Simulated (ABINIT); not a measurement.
# InAs (F-43m) in ABINIT: settings compared, part 2 of 2

ABINIT 10.8.3 (patched build). Earlier steps stand in the parts before.

### Step 4. Equation of state, HCTH407

File run.abi:

```
# Datasets: one volume each
ndtset 7
getwfk -1
scalecart1 3*0.9795861087
scalecart2 3*0.9864848297
scalecart3 3*0.9932883884
scalecart4 3*1.0000000000
scalecart5 3*1.0066227096
scalecart6 3*1.0131594038
scalecart7 3*1.0196128224

# Pseudopotentials
pp_dirpath "./"
pseudos "In.GGA_PBE-JTH_sp.xml, As.GGA_PBE-JTH_sp.xml"

# Structure
acell 8.0655335175 8.0655335175 8.0655335175
rprim
     0.0000000000     0.7071067812     0.7071067812
     0.7071067812     0.0000000000     0.7071067812
     0.7071067812     0.7071067812     0.0000000000
ntypat 2
znucl 49 33
natom 2
typat 1 2
xred
     0.0000000000     0.0000000000     0.0000000000
     0.7500000000     0.7500000000     0.7500000000

# Plane-wave basis
ecut 408.170794 eV
pawecutdg 30.0

# k points
kptopt 1
ngkpt 8 8 8
nshiftk 1
shiftk 0.0 0.0 0.0

# Exchange and correlation
ixc 27

# Bands and occupations
nband 8
occopt 3
tsmear 0.00183747

# SCF cycle
nstep 100
tolvrs 1.0e-9

# Output
iomode 3
prtwf 1
prtden 0
prteig 0
prtebands 0
enunit 2
```

Potentials or basis: JTH PAW PBE v2.0 sp.

Run with:

```console
abinit run.abi > log 2>&1
```

run.abo:

```text
.Version 10.8.3 of ABINIT
 DATASET    1 : space group F-4 3 m (#216); Bravais cF (face-center cubic)
================================================================================
 Values of the parameters that define the memory need for DATASET  1.
     intxc =       0    ionmov =       0      iscf =       7    lmnmax =      13
     lnmax =       5     mgfft =      30  mpssoang =       3    mqgrid =    3001
     natom =       2  nloc_mem =       2    nspden =       1   nspinor =       1
    nsppol =       1      nsym =      24    n1xccc =       1    ntypat =       2
    occopt =       3   xclevel =       2
       mpw =         982          nfft =       27000          nkpt =          29
 PAW method is used; the additional fine FFT grid is defined by:
   mgfftf=        40    nfftf =     64000
================================================================================
================================================================================
[... 71 lines left out ...]
 DATASET    7 : space group F-4 3 m (#216); Bravais cF (face-center cubic)
================================================================================
 Values of the parameters that define the memory need for DATASET  7.
     intxc =       0    ionmov =       0      iscf =       7    lmnmax =      13
     lnmax =       5     mgfft =      30  mpssoang =       3    mqgrid =    3001
     natom =       2  nloc_mem =       2    nspden =       1   nspinor =       1
    nsppol =       1      nsym =      24    n1xccc =       1    ntypat =       2
    occopt =       3   xclevel =       2
       mpw =        1101          nfft =       27000          nkpt =          29
 PAW method is used; the additional fine FFT grid is defined by:
[... 1467 lines left out ...]
            acell      8.0655335175E+00  8.0655335175E+00  8.0655335175E+00 Bohr
           etotal1    -8.5151751164E+00
           etotal2    -8.5176358994E+00
           etotal3    -8.5197057998E+00
           etotal4    -8.5213497312E+00
           etotal5    -8.5226648437E+00
           etotal6    -8.5236699699E+00
           etotal7    -8.5243791577E+00
            fcart1    -2.2592260962E-30  7.5307536540E-31  7.5307536540E-31
                       2.2592260962E-30 -7.5307536540E-31 -7.5307536540E-31
            fcart2     4.4868535909E-30  2.9912357272E-30 -1.0469325045E-29
                      -4.4868535909E-30 -2.9912357272E-30  1.0469325045E-29
            fcart3    -2.2280603761E-30  7.4268679204E-31  7.4268679204E-31
                       2.2280603761E-30 -7.4268679204E-31 -7.4268679204E-31
            fcart4    -7.3770216675E-30 -1.3278639001E-29  2.2131065002E-29
                       7.3770216675E-30  1.3278639001E-29 -2.2131065002E-29
            fcart5    -1.4656974450E-30  1.4656974450E-30 -1.4656974450E-30
                       1.4656974450E-30 -1.4656974450E-30  1.4656974450E-30
[... 38 lines left out ...]
                       0.0000000000E+00  0.0000000000E+00  0.0000000000E+00
           xangst1     0.0000000000E+00  0.0000000000E+00  0.0000000000E+00
                       4.4345863112E+00  4.4345863112E+00  4.4345863112E+00
           xangst2     0.0000000000E+00  0.0000000000E+00  0.0000000000E+00
                       4.4658168211E+00  4.4658168211E+00  4.4658168211E+00
           xangst3     0.0000000000E+00  0.0000000000E+00  0.0000000000E+00
                       4.4966165313E+00  4.4966165313E+00  4.4966165313E+00
           xangst4     0.0000000000E+00  0.0000000000E+00  0.0000000000E+00
                       4.5269999970E+00  4.5269999970E+00  4.5269999970E+00
           xangst5     0.0000000000E+00  0.0000000000E+00  0.0000000000E+00
                       4.5569810033E+00  4.5569810033E+00  4.5569810033E+00
           xangst6     0.0000000000E+00  0.0000000000E+00  0.0000000000E+00
                       4.5865726180E+00  4.5865726180E+00  4.5865726180E+00
           xangst7     0.0000000000E+00  0.0000000000E+00  0.0000000000E+00
                       4.6157872440E+00  4.6157872440E+00  4.6157872440E+00
             xred      0.0000000000E+00  0.0000000000E+00  0.0000000000E+00
                       7.5000000000E-01  7.5000000000E-01  7.5000000000E-01
 Calculation completed.
```

Results:

```
Equilibrium volume : 30.53 Å³/atom (rough: see the caveat)
Bulk modulus       : 45 GPa (rough)
```

Energy against volume, from the lowest point:
| volume (Å³/atom) | energy (meV/atom) |
| --- | --- |
| 25.840 | 125.23 |
| 26.389 | 91.75 |
| 26.939 | 63.58 |
| 27.489 | 41.22 |
| 28.039 | 23.32 |
| 28.588 | 9.65 |
| 29.138 | 0.00 |

Caveat: the cutoff is too short for stress, so the log's stress isn't used; pressures at fixed basis lie under the slope of the energies; the minimum lies near or beyond the end of the volumes run; the PAW data sets were made with another functional, which shifts forces and pressure a little; this set keeps more shells in the core, which shifts pressures and gaps; the atomic spheres overlap.

### Step 5. Comparison with measurements

Step 2. Measured gap of InAs: 0.418 eV (direct; 4.2 K; a printed reference work, data compilation). This calculation gives 0.00 eV (-0.42 eV). Spin-orbit coupling on As, In is left out. The value is that of SOGGA on a finite k mesh, which can miss the band edges, without temperature or zero-point motion.
